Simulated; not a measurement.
# MnSe under changes of volume

One of the cells (24.642 Å³/atom); the others are scaled copies at fixed shape and fractional positions:

```xyz
2
Lattice="0.0000 2.9100 2.9100 2.9100 0.0000 2.9100 2.9100 2.9100 0.0000" Properties=species:S:1:pos:R:3 pbc="T T T"
Se    4.3650    4.3650    4.3650
Mn    0.0000    0.0000    0.0000
```

| Quantity | Value |
| --- | --- |
| Program | unnamed code |
| Functional | r2SCAN |
| Potentials or basis | built-in PAW |
| Cutoff | 500 eV (not typed: the program's choice for these potentials) |
| k mesh | 8 × 8 × 8 |
| Occupations | fermi-dirac, width 0.05 eV |
| Spin | collinear spin, ferromagnetic start |
| Starting moments | [0.0, 4.0] μB |

```csv
volume (Å³/atom),energy over the lowest point (meV/atom),pressure (GPa),gap on the mesh (eV)
23.164,64.14,8.1,0.13
23.656,?,?,?
24.149,24.99,4.7,0.40
24.642,12.75,3.3,0.52
25.135,4.77,1.9,0.64
25.628,0.65,0.8,0.75
26.121,0.00,-0.3,0.86
```

Q: What does the run at 23.656 Å³/atom give?

A: Energy over the lowest point 41.95 meV/atom; pressure 6.3 GPa; gap on the mesh 0.27 eV.

Worked out: A Birch-Murnaghan fit of order 3 (a polynomial in V^(-2/3)) to the other rows has its minimum at 25.97 Å³/atom with B0 = V·E''(V) = 55 GPa and B' = 4.4. It gives 41.97 meV/atom at 23.656 Å³/atom, against the run's 41.95, and -dE/dV = 6.3 GPa, against 6.3. A straight line through the other rows of the gap, of slope 6.06 eV per unit of ln V, gives 0.27 eV, against the run's 0.27.

Energies are extrapolated to zero smearing.

Caveats: the magnetic or orbital state may not be the lowest; a cell with one magnetic atom can't hold antiferromagnetic order, which such compounds often take; the PAW data sets come from PBE, with cores solved anew for the run's functional, which leaves a small shift of forces and pressure.

A mesh can miss the band edges. Spin-orbit coupling on Se is left out.

Cost: 7 timed runs behind this (r2SCAN single point; inputs of 2 atoms) took 14 to 15 s of wall time each (median 14 s), on 2 threads of Arm Neoverse V1. Launch command: `dft run input.yaml --threads 2 --pin off --max-ram 5632MiB --backend cpu --events-out ev --progress --plain --runs-dir out`. The hosts were shared with other jobs. The program was a development build.
